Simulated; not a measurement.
# ZrTiN2 (P4/mmm): a series of runs

Runs on ZrTiN2. Level: PBE. Tasks: single point, equation of state.

All numbers are computed with an electronic-structure code; they aren't measurements. Logs are shortened: lines on timing, memory, paths and dates and some standing lists are left out, and cuts for length are marked.

### Step 1. The structure

Symmetry: P4/mmm, No. 123, tetragonal system. The conventional cell has a = 3.159 Å, b = 3.159 Å, c = 4.460 Å, α = 90.00°, β = 90.00°, γ = 90.00°. Zr (site symmetry 4/mmm) has 6 N at 2.23 Å as nearest neighbours. Around Ti (site symmetry 4/mmm) lie 6 N at 2.23 Å. Around N (site symmetry 4/mmm) lie 2 Ti at 2.23 Å and 4 Zr at 2.23 Å. N (site symmetry 4/mmm) has 2 Zr at 2.23 Å and 4 Ti at 2.23 Å as nearest neighbours.

The cell comes from a database or a generator and needn't be the stable form of this composition.

### Step 2. Single point, PBE, 10.46 Å³/atom (volume scaled by 0.94)

Contents of input.yaml:

```yaml
crystal:
  lattice:
    - [3.0942607638, 0.0, 0.0]
    - [0.0, 3.0942607638, 0.0]
    - [0.0, 0.0, 4.3686239244]
  atoms:
    - { symbol: Zr, position: [0.0, 0.0, 0.0] }
    - { symbol: Ti, position: [0.5, 0.5, 0.5] }
    - { symbol: "N", position: [0.5, 0.5, 0.0] }
    - { symbol: "N", position: [0.0, 0.0, 0.5] }
hamiltonian:
  xc: pbe
  pseudopotentials: { kind: paw }
kpoints:
  mp_grid: { grid: [8, 8, 6] }
scf:
  occupations: { method: fermi_dirac, width: 0.05 }
output:
  forces: true
  stress: true
  eigenvalues: true
  write_density: true
  write_potential: true
  elf: true
  volumetric_format: npy
```

Potentials or basis: built-in PAW.

On the command line:

```bash
$ dft run input.yaml --threads 2 --pin off --max-ram 5632MiB --backend cpu --events-out ev --progress --plain --runs-dir out
```

The log of the run:

```text
Warning: RAYON_NUM_THREADS=2 ignored (pool sized by the plan → 2); use --threads N
Engine: dft, x86_64-unknown-linux-gnu
Pseudopotentials: kind: paw
Pseudopotential: Zr, paw, valence charge 12, recommended cutoff 420 eV (normal), Zr.paw
Pseudopotential: Ti, paw, valence charge 12, recommended cutoff 420 eV (normal), Ti.paw
Pseudopotential: N, paw, valence charge 5, recommended cutoff 420 eV (normal), N.paw
Functional definition: PBE
  parameter kappa = 0.804
  parameter beta = 0.06672455060314922
  exchange = pbe_x(kappa = kappa, mu = beta*pi^2/3)
  correlation = pbe_c(beta = beta)
Crystal: 4 atoms, lattice volume = 41.827 Å³
Basis set: ecut = 420 eV, 823 PW (Γ), exchange–correlation on 48×48×60 points (8 copies of the dense FFT grid, shifted against one another)
Bands: 21, of which v1, the nominal top of the filled ones, is band 17 counted from 1 (16 counted from 0)
Symmetry: 16 space group operations
Space group: P4/mmm (ITA 123), of the structure as read, at distance tolerance 3.5e-5 Å
k-points: 60 of 384
Non-local potential: Zr, projectors of the file, l = 0: 3, l = 1: 2, l = 2: 2, l = 3: 2
Non-local potential: Ti, projectors of the file, l = 0: 3, l = 1: 2, l = 2: 3, l = 3: 1
Non-local potential: N, projectors of the file, l = 0: 2, l = 1: 2, l = 2: 1
PAW form: soft (Blöchl's): semilocal exchange-correlation on the pseudo side does not see the compensation charge
PAW one-centre angular grid: Zr, 590 points (default); XC on 64 Gauss nodes
PAW one-centre angular grid: Ti, 590 points (default); XC on 64 Gauss nodes
PAW one-centre angular grid: N, 110 points (default); XC on 64 Gauss nodes
Initial density: superposition of atomic densities (neutral atoms: chi_scale 0, normalization atom), corrected by the library's trained network
Initial wavefunctions: pseudopotential atomic-orbital guess
Functional: x = pbe(κ = 0.804, μ = 0.2195149727645171), c = pbe(β = 0.06672455060314922)
SCF iter   1: F=—  HF=-7458.016729 eV  |F-HF|=—  |Δ(HF+E_count)|=         —  Δρ=3.03e-3  dr2=7.58e-3  ethr=1.77e-3  ⟨swp⟩=4.8  Hψ=5417  notcnv=0
preconditioner: auto → Kerker (q_TF=auto, 2.636 Å⁻¹)  [metal: Δε(μ)=0.021 eV  Ē_g=13.708 eV  σ=0.050 eV  W_gap=0.10  n_scr=14 (ndim 8)  ℏωp=28.1 eV  f_vac=0.000  D(μ)=2.59/eV (n_scr^D=28)]
SCF iter   2: F=—  HF=-7458.015286 eV  |F-HF|=—  |Δ(HF+E_count)|=   1.44e-3  Δρ=1.53e-3  dr2=2.27e-3  ethr=2.23e-5  ⟨swp⟩=1.1  Hψ=1748  notcnv=0
SCF iter   3: F=—  HF=-7458.014961 eV  |F-HF|=—  |Δ(HF+E_count)|=   3.25e-4  Δρ=2.87e-4  dr2=5.79e-5  ethr=6.67e-6  ⟨swp⟩=2.0  Hψ=1501  notcnv=0
SCF iter   4: F=—  HF=-7458.014942 eV  |F-HF|=—  |Δ(HF+E_count)|=   1.89e-5  Δρ=9.03e-5  dr2=5.99e-6  ethr=1.70e-7  ⟨swp⟩=2.2  Hψ=1800  notcnv=0
SCF iter   5: F=—  HF=-7458.014940 eV  |F-HF|=—  |Δ(HF+E_count)|=   1.50e-6  Δρ=2.40e-5  dr2=3.94e-7  ethr=1.76e-8  ⟨swp⟩=2.7  Hψ=2061  notcnv=0
SCF iter   6: F=-7458.014940 eV  HF=-7458.014940 eV  |F-HF|=9.21e-9  |Δ(HF+E_count)|=   7.27e-8  Δρ=7.15e-6  dr2=1.94e-8  ethr=2.94e-10  ⟨swp⟩=8.3  Hψ=7785  notcnv=0
SCF 1 converged in 6 iterations: F = -7458.014940 eV  dr2 = 1.94e-8
SCF converged after 6 iterations
Free energy (F): -7458.014940 eV
Harris-Foulkes:  -7458.014940 eV  (|F-HF|=9.21e-9)
Internal energy: -7457.994599 eV  (E = F + TS)
E sigma→0 (E₀):  -7458.004769 eV
Entropy (-TS):   -0.020341 eV (-5.085 meV/atom)
Fermi energy:    17.966787 eV
--- Per-component energies (eV) ---
  E_band       = -96.247555
  E_kinetic    = 880.273807
  E_local      = -1392.289873  (includes V_loc(G=0)·N_el)
  E_nonlocal   = 175.143816
  E_hartree    = 501.348003
  E_xc         = -385.759848
  E_vxc        = -474.440037  (∫ρ·V_xc dr)
  E_paw        = -4255.017133  (= ΣΔE_a)
  E_vpaw       = -287.633634  (= ΣTr[D̂ρ^β])
  E_aug_tail   = 0.000335  (compensation charges beyond the density's cutoff)
  E_ewald      = -2981.693706
  E_smearing   = -0.020341  (= −TS)
  E_closure    = -0.000000  (closes the sum)
  Σ components = -7458.014940   (vs F -7458.014940, Δ=0.00e0)
--- Forces (eV/Å), atoms counted from 1 ---
  atom   1  Zr     0.00000000     0.00000000     0.00000000
  atom   2  Ti     0.00000000     0.00000000     0.00000000
  atom   3  N      0.00000000    -0.00000000     0.00000000
  atom   4  N     -0.00000000    -0.00000000     0.00000000
  max |Σ_I F_I| component: 8.09e-30 eV/Å
--- Stress (GPa, compression-positive) ---
       14.481329       0.000000       0.000000
        0.000000      14.481329       0.000000
        0.000000       0.000000      15.220933
  P = ⅓ Tr σ = 14.7279 GPa (147.279 kbar)
--- Band table (eV; the first three rows and the last of 60) ---
  k-point 0: bands = ["-39.8365", "-31.1013", "-16.1564", "-16.0252", "-16.0252", "-9.3795", "-8.9589", "-8.9589", "1.2595", "2.0998", "12.9088", "14.6071", "14.8308", "14.8308", "15.5823", "15.5823", "15.6568", "17.4549", "17.4549", "17.4956", "18.7272"]
  k-point 1: bands = ["-39.8363", "-31.1015", "-16.1556", "-16.0247", "-16.0247", "-9.4202", "-8.9595", "-8.9595", "1.4477", "2.2131", "12.5507", "14.4604", "14.7486", "14.7630", "14.7630", "15.2681", "15.2681", "17.2342", "17.9967", "17.9967", "18.7671"]
  k-point 2: bands = ["-39.8360", "-31.1019", "-16.1539", "-16.0236", "-16.0236", "-9.4998", "-8.9608", "-8.9608", "1.8219", "2.4873", "11.9244", "12.7839", "14.6158", "14.6158", "14.8815", "14.8815", "15.1505", "16.6076", "18.8533", "18.9381", "18.9381"]
  k-point 59: bands = ["-39.7923", "-30.9300", "-16.2215", "-16.2215", "-16.1103", "-9.6914", "-9.6914", "-9.3255", "2.1689", "3.3089", "12.2154", "12.2154", "12.4654", "12.5087", "13.6732", "13.6732", "18.5550", "18.5550", "19.7425", "19.7425", "20.0631"]
```

Wall time 1.6 s (2 threads of Intel Xeon 6975P-C (Granite Rapids), shared host); peak memory 0.39 GiB.

What came out:

| Quantity | Value |
| --- | --- |
| Free energy | -7458.0149 eV |
| Pressure | 14.7 GPa |
| Band gap on the k mesh | none (metal or under the smearing width) |

Caveat: the pressure holds a Pulay correction of +0.5 GPa for the finite cutoff.

### Step 3. Single point, PBE, 10.68 Å³/atom (volume scaled by 0.96)

Edit input.yaml of step 2 so:

```diff
@@ -2,5 +2,5 @@
   lattice:
-    - [3.0942607638, 0.0, 0.0]
-    - [0.0, 3.0942607638, 0.0]
-    - [0.0, 0.0, 4.3686239244]
+    - [3.1160520505, 0.0, 0.0]
+    - [0.0, 3.1160520505, 0.0]
+    - [0.0, 0.0, 4.3993898952]
   atoms:
```

Potentials or basis: built-in PAW.

On the command line:

```bash
$ dft run input.yaml --threads 2 --pin off --max-ram 5632MiB --backend cpu --events-out ev --progress --plain --runs-dir out
```

Wall time 1.7 s (2 threads of Intel Xeon 6975P-C (Granite Rapids), shared host); peak memory 0.39 GiB.

It converged, with:

```yaml
Free_energy: -7458.0787 eV
Pressure: 8.3 GPa
Band_gap_on_the_k_mesh: none (metal or under the smearing width)
```

Caveat: the pressure holds a Pulay correction of +0.4 GPa for the finite cutoff.

### Step 4. Single point, PBE, 10.90 Å³/atom (volume scaled by 0.98)

Edit input.yaml of step 3 so:

```diff
@@ -2,5 +2,5 @@
   lattice:
-    - [3.1160520505, 0.0, 0.0]
-    - [0.0, 3.1160520505, 0.0]
-    - [0.0, 0.0, 4.3993898952]
+    - [3.1375427438, 0.0, 0.0]
+    - [0.0, 3.1375427438, 0.0]
+    - [0.0, 0.0, 4.429731474]
   atoms:
@@ -21,5 +21 @@
   eigenvalues: true
-  write_density: true
-  write_potential: true
-  elf: true
-  volumetric_format: npy
```

On the command line:

```bash
$ dft run input.yaml --threads 2 --pin off --max-ram 5632MiB --backend cpu --events-out ev --progress --plain --runs-dir out
```

Wall time 1.2 s (2 threads of Intel Xeon 6975P-C (Granite Rapids), shared host); peak memory 0.39 GiB.

It converged, with:

```
Free energy            : -7458.1088 eV
Pressure               : 2.6 GPa
Band gap on the k mesh : none (metal or under the smearing width)
```

Caveat: the pressure holds a Pulay correction of +0.4 GPa for the finite cutoff.

### Step 5. Single point, PBE, 11.12 Å³/atom

Edit input.yaml of step 4 so:

```diff
@@ -2,5 +2,5 @@
   lattice:
-    - [3.1375427438, 0.0, 0.0]
-    - [0.0, 3.1375427438, 0.0]
-    - [0.0, 0.0, 4.429731474]
+    - [3.158743, 0.0, 0.0]
+    - [0.0, 3.158743, 0.0]
+    - [0.0, 0.0, 4.459663]
   atoms:
@@ -21 +21,5 @@
   eigenvalues: true
+  write_density: true
+  write_potential: true
+  elf: true
+  volumetric_format: npy
```

On the command line:

```bash
$ dft run input.yaml --threads 2 --pin off --max-ram 5632MiB --backend cpu --events-out ev --progress --plain --runs-dir out
```

Wall time 1.6 s (2 threads of Intel Xeon 6975P-C (Granite Rapids), shared host); peak memory 0.39 GiB.

It converged, with:

| Item | Value |
| --- | --- |
| Free energy | -7458.1089 eV |
| Pressure | -2.5 GPa |
| Band gap on the k mesh | none (metal or under the smearing width) |

Caveat: the pressure holds a Pulay correction of +0.4 GPa for the finite cutoff.

### Step 6. Single point, PBE, 11.35 Å³/atom (volume scaled by 1.02)

Edit input.yaml of step 5 so:

```diff
@@ -2,5 +2,5 @@
   lattice:
-    - [3.158743, 0.0, 0.0]
-    - [0.0, 3.158743, 0.0]
-    - [0.0, 0.0, 4.459663]
+    - [3.1796624375, 0.0, 0.0]
+    - [0.0, 3.1796624375, 0.0]
+    - [0.0, 0.0, 4.4891980528]
   atoms:
@@ -21,5 +21 @@
   eigenvalues: true
-  write_density: true
-  write_potential: true
-  elf: true
-  volumetric_format: npy
```

Potentials or basis: built-in PAW.

On the command line:

```bash
$ dft run input.yaml --threads 2 --pin off --max-ram 5632MiB --backend cpu --events-out ev --progress --plain --runs-dir out
```

Wall time 1.8 s (2 threads of Intel Xeon 6975P-C (Granite Rapids), shared host); peak memory 0.39 GiB.

Results (log left out):

```yaml
Free_energy: -7458.0816 eV
Pressure: -7.2 GPa
Band_gap_on_the_k_mesh: none (metal or under the smearing width)
```

Caveat: the pressure holds a Pulay correction of +0.4 GPa for the finite cutoff.

### Step 7. Single point, PBE, 11.57 Å³/atom (volume scaled by 1.04)

Edit input.yaml of step 6 so:

```diff
@@ -2,5 +2,5 @@
   lattice:
-    - [3.1796624375, 0.0, 0.0]
-    - [0.0, 3.1796624375, 0.0]
-    - [0.0, 0.0, 4.4891980528]
+    - [3.2003101747, 0.0, 0.0]
+    - [0.0, 3.2003101747, 0.0]
+    - [0.0, 0.0, 4.5183495063]
   atoms:
@@ -21 +21,5 @@
   eigenvalues: true
+  write_density: true
+  write_potential: true
+  elf: true
+  volumetric_format: npy
```

On the command line:

```bash
$ dft run input.yaml --threads 2 --pin off --max-ram 5632MiB --backend cpu --events-out ev --progress --plain --runs-dir out
```

It took 1.7 s on 2 threads of Intel Xeon 6975P-C (Granite Rapids), shared host; peak memory 0.4 GiB.

Results (log left out):

```yaml
Free_energy: -7458.0300 eV
Pressure: -11.3 GPa
Band_gap_on_the_k_mesh: none (metal or under the smearing width)
```

Caveat: the pressure holds a Pulay correction of +0.4 GPa for the finite cutoff.

### Step 8. Single point, PBE, 11.79 Å³/atom (volume scaled by 1.06)

Edit input.yaml of step 7 so:

```diff
@@ -2,5 +2,5 @@
   lattice:
-    - [3.2003101747, 0.0, 0.0]
-    - [0.0, 3.2003101747, 0.0]
-    - [0.0, 0.0, 4.5183495063]
+    - [3.2206948655, 0.0, 0.0]
+    - [0.0, 3.2206948655, 0.0]
+    - [0.0, 0.0, 4.5471295785]
   atoms:
@@ -21,5 +21 @@
   eigenvalues: true
-  write_density: true
-  write_potential: true
-  elf: true
-  volumetric_format: npy
```

On the command line:

```bash
$ dft run input.yaml --threads 2 --pin off --max-ram 5632MiB --backend cpu --events-out ev --progress --plain --runs-dir out
```

Run time: 1.9 s. Hardware: 2 threads of Intel Xeon 6975P-C (Granite Rapids), shared host; peak memory 0.39 GiB.

It converged, with:

```
Free energy            : -7457.9564 eV
Pressure               : -15.1 GPa
Band gap on the k mesh : none (metal or under the smearing width)
```

Caveat: the pressure holds a Pulay correction of +0.4 GPa for the finite cutoff.

### Step 9. Equation of state, PBE

Potentials or basis: built-in PAW.

No new run: the results of the series are fitted here.

Results:

```yaml
Equilibrium_volume: 11.01 Å³/atom
Bulk_modulus_at_fixed_shape_and_positions: 255 GPa
Pressure_derivative_of_the_bulk_modulus: 4.3
```

Energy against volume, from the lowest point:
| volume (Å³/atom) | energy (meV/atom) |
| --- | --- |
| 10.457 | 23.48 |
| 10.679 | 7.54 |
| 10.902 | 0.01 |
| 11.124 | 0.00 |
| 11.347 | 6.81 |
| 11.569 | 19.72 |
| 11.792 | 38.11 |

Caveat: the cell was scaled at fixed shape and fractional positions, which overstates the stiffness of a crystal with free parameters, most of all of layers and chains.
